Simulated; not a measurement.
# Bands of LaC₂

```
La C
1.0
    -1.96700    1.96700    3.28600
     1.96700   -1.96700    3.28600
     1.96700    1.96700   -3.28600
La C
1 2
Cartesian
  0.0000 0.0000 0.0000
  0.0000 0.0000 2.6485
  0.0000 0.0000 3.9235
```

Atoms are numbered in the order listed.

The cell comes from COD entry 4124622, which wasn't checked; take it as a given geometry.

Spin–orbit coupling is left out, though it moves levels of the heavy atoms by tenths of an eV or more.

Theory: DFT, PBE, all-electron LAPW, scalar-relativistic.

Settings: a Γ-centred 15×15×15 k mesh, Fermi–Dirac smearing of 0.05 eV, basis error target 0.5 meV/atom, no spin polarisation.

Points in fractions of the reciprocal vectors of this cell: Γ (0, 0, 0), X (0, 0, 0.5), P (0.25, 0.25, 0.25), N (0, 0.5, 0), M (0.5, 0.5, -0.5), S (0.34, 0.66, -0.34), S0 (-0.34, 0.34, 0.34). The path runs Γ–X–P–N–Γ–M–S–S0–Γ. Energies are in eV from the Fermi level; (×n) counts levels within 4 meV of each other, which need not be degenerate by symmetry.

Q: Metal or insulator at this level of theory?

A: No gap opens: metallic or semimetallic.

Q: Tabulate bands 23 to 29, counted from the lowest band of the run, along the path.

A: 
| k (1/Å) | point | band 23 | band 24 | band 25 | band 26 | band 27 | band 28 | band 29 |
| --- | --- | --- | --- | --- | --- | --- | --- | --- |
| 0.00 | Γ | -4.86 | -3.33 | -3.33 | -0.07 | -0.07 | 0.53 | 1.82 |
| 0.16 |  | -4.84 | -3.60 | -3.36 | -0.26 | 0.14 | 0.72 | 1.91 |
| 0.32 |  | -4.87 | -4.03 | -3.40 | -0.69 | 0.69 | 1.19 | 2.09 |
| 0.48 |  | -4.97 | -4.12 | -3.41 | -1.17 | 1.35 | 1.68 | 2.23 |
| 0.65 |  | -4.84 | -3.97 | -3.37 | -1.60 | 1.80 | 1.96 | 2.17 |
| 0.81 |  | -4.41 | -3.76 | -3.30 | -1.94 | 2.03 | 2.09 | 2.13 |
| 0.97 |  | -3.90 | -3.60 | -3.24 | -2.14 | 2.09 | 2.13 | 2.15 |
| 1.13 | X | -3.67 | -3.54 | -3.21 | -2.22 | 2.06 | 2.12 | 2.17 |
| 1.20 |  | -3.67 | -3.45 | -3.25 | -2.15 | 1.99 | 2.12 | 2.17 |
| 1.27 |  | -3.67 | -3.32 | -3.24 | -1.97 | 1.78 | 2.12 | 2.17 |
| 1.33 |  | -3.67 | -3.41 | -2.97 | -1.71 | 1.46 | 2.12 | 2.16 |
| 1.40 |  | -3.68 | -3.49 | -2.72 | -1.40 | 1.07 | 2.13 | 2.16 |
| 1.47 |  | -3.67 | -3.56 | -2.51 | -1.05 | 0.64 | 2.13 | 2.15 |
| 1.54 |  | -3.66 | -3.61 | -2.37 | -0.65 | 0.20 | 2.14 | 2.15 |
| 1.61 | P | -3.64 | -3.64 | -2.32 | -0.24 | -0.24 | 2.14 | 2.14 |
| 1.72 |  | -3.70 | -3.69 | -2.32 | -0.19 | -0.17 | 2.13 | 2.14 |
| 1.84 |  | -3.89 | -3.83 | -2.33 | -0.05 | 0.01 | 2.11 | 2.14 |
| 1.95 |  | -4.16 | -4.03 | -2.34 | 0.17 | 0.31 | 2.07 | 2.16 |
| 2.06 |  | -4.48 | -4.26 | -2.34 | 0.45 | 0.69 | 2.03 | 2.20 |
| 2.18 |  | -4.76 | -4.47 | -2.35 | 0.74 | 1.08 | 1.99 | 2.26 |
| 2.29 |  | -4.95 | -4.62 | -2.35 | 0.95 | 1.37 | 1.96 | 2.32 |
| 2.41 | N | -5.02 | -4.67 | -2.35 | 1.04 | 1.47 | 1.95 | 2.35 |
| 2.54 |  | -4.96 | -4.62 | -2.45 | 0.92 | 1.40 | 1.91 | 2.35 |
| 2.67 |  | -4.79 | -4.46 | -2.71 | 0.64 | 1.18 | 1.77 | 2.34 |
| 2.80 |  | -4.53 | -4.23 | -3.07 | 0.35 | 0.84 | 1.50 | 2.29 |
| 2.94 |  | -4.26 | -3.94 | -3.45 | 0.13 | 0.49 | 1.14 | 2.18 |
| 3.07 |  | -4.22 | -3.64 | -3.58 | -0.01 | 0.19 | 0.82 | 2.03 |
| 3.20 |  | -4.54 | -3.42 | -3.42 | -0.06 | 0.00 | 0.60 | 1.88 |
| 3.34 | Γ | -4.86 | -3.33 | -3.33 | -0.07 | -0.07 | 0.53 | 1.82 |
| 3.47 |  | -4.13 | -3.36 | -3.36 | 0.07 | 0.07 | 0.43 | 1.87 |
| 3.61 |  | -3.42 | -3.42 | -3.35 | 0.19 | 0.47 | 0.47 | 1.99 |
| 3.75 |  | -3.47 | -3.47 | -2.73 | -0.09 | 1.03 | 1.03 | 2.10 |
| 3.88 |  | -3.50 | -3.50 | -2.42 | -0.34 | 1.60 | 1.60 | 2.18 |
| 4.02 |  | -3.51 | -3.51 | -2.43 | -0.55 | 2.01 | 2.01 | 2.24 |
| 4.16 |  | -3.51 | -3.51 | -2.65 | -0.67 | 2.21 | 2.21 | 2.22 |
| 4.29 | M | -3.50 | -3.50 | -2.78 | -0.72 | 2.21 | 2.23 | 2.26 |
| 4.37 |  | -3.55 | -3.53 | -2.78 | -0.66 | 2.20 | 2.22 | 2.26 |
| 4.44 |  | -3.68 | -3.61 | -2.79 | -0.51 | 2.16 | 2.18 | 2.26 |
| 4.51 |  | -3.87 | -3.73 | -2.81 | -0.28 | 2.10 | 2.13 | 2.26 |
| 4.59 |  | -4.09 | -3.88 | -2.86 | 0.03 | 2.01 | 2.06 | 2.26 |
| 4.66 |  | -4.32 | -4.04 | -2.92 | 0.39 | 1.89 | 1.98 | 2.26 |
| 4.73 |  | -4.55 | -4.20 | -3.00 | 0.78 | 1.73 | 1.88 | 2.27 |
| 4.81 | S | -4.75 | -4.34 | -3.10 | 1.16 | 1.54 | 1.77 | 2.28 |
| 4.96 |  | -4.90 | -4.49 | -3.01 | 1.30 | 1.56 | 1.64 | 2.31 |
| 5.12 |  | -4.97 | -4.60 | -2.66 | 1.13 | 1.53 | 1.82 | 2.34 |
| 5.28 |  | -5.02 | -4.66 | -2.39 | 1.05 | 1.48 | 1.94 | 2.35 |
| 5.44 |  | -5.02 | -4.66 | -2.39 | 1.05 | 1.48 | 1.94 | 2.35 |
| 5.60 |  | -4.97 | -4.60 | -2.66 | 1.13 | 1.53 | 1.82 | 2.34 |
| 5.76 |  | -4.90 | -4.49 | -3.01 | 1.30 | 1.56 | 1.64 | 2.31 |
| 5.92 | S0 | -4.75 | -4.34 | -3.10 | 1.16 | 1.54 | 1.77 | 2.28 |
| 6.07 |  | -5.08 | -4.56 | -3.34 | 1.07 | 1.49 | 1.76 | 2.32 |
| 6.23 |  | -5.21 | -4.62 | -3.60 | 0.58 | 1.16 | 1.96 | 2.35 |
| 6.38 |  | -5.14 | -4.49 | -3.82 | 0.19 | 0.79 | 1.92 | 2.35 |
| 6.54 |  | -4.96 | -4.20 | -3.91 | -0.06 | 0.44 | 1.65 | 2.26 |
| 6.69 |  | -4.85 | -3.82 | -3.77 | -0.15 | 0.16 | 1.15 | 2.10 |
| 6.85 |  | -4.84 | -3.48 | -3.47 | -0.11 | -0.01 | 0.70 | 1.91 |
| 7.00 | Γ | -4.86 | -3.33 | -3.33 | -0.07 | -0.07 | 0.53 | 1.82 |

Time and hardware: the run behind this (3 atoms in its input) needed 7.2 min of wall time on one thread of Arm Neoverse V2, with a peak memory of 2.9 GiB. The command was `dft run input.yaml --threads 1 --pin off --max-ram 4096MiB --backend cpu --events-out ev --progress --plain --runs-dir out`. The host was shared, and the program was a development build.
